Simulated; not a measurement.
A crystal relaxed with r2SCAN has space group R-3m:H (No. 166) and a = 5.617 Å, c = 13.953 Å.

| atom | site | x | y | z |
| --- | --- | --- | --- | --- |
| Xx | 6c | 0.0000 | 0.0000 | 0.8675 |
| Xx | 3b | 0.6667 | 0.3333 | 0.8333 |
| Xx | 9e | 0.5000 | 0.5000 | 0.0000 |
| N | 6c | 0.3333 | 0.6667 | 0.9291 |
| O | 18h | 0.5087 | 0.4913 | 0.7507 |

The r2SCAN gap is direct at Γ: 5.00 eV. With HSE06 the gap is 5.86 eV and direct, at Γ. The PBE gap is direct at Γ: 4.28 eV. Meshes: r2SCAN 6×6×6, HSE06 4×4×4, PBE 6×6×6. r2SCAN's ε∞ is 3.4 along all three axes, to this precision.

Question: Which element is Xx?
A. In
B. B
C. Al
D. Ga

Answer: C. Xx is Al: a 14-atom cell of Al3NO3 (R-3m) from a materials database. Around Al lie 1 N at 1.81 Å and 3 O at 1.84 Å; around Al lie 6 O at 1.92 Å; around Al lie 2 N at 1.90 Å and 4 O at 1.97 Å; around N lie 4 Al at 1.81–1.90 Å; around O lie 4 Al at 1.84–1.97 Å.

Calculated for a static, non-magnetic cell.

The meshes of the hybrids are coarse, so their gaps aren't converged to the digits shown.

For a response run the program warns that the ground state's bands aren't all converged, so ε∞ carries an extra error.

Run times: 7 timed runs behind this (inputs of 14 atoms) needed 6.7 to 54 s of wall time each (median 15 s), on one NVIDIA H100 GPU, with 2 threads of AMD EPYC 7R13 (Zen 3). Among them: PBE band structure, 6.7 s; HSE06 single point, 51 s. Each time covers all that its run computed. The hosts were shared with other jobs. The program was a development build.
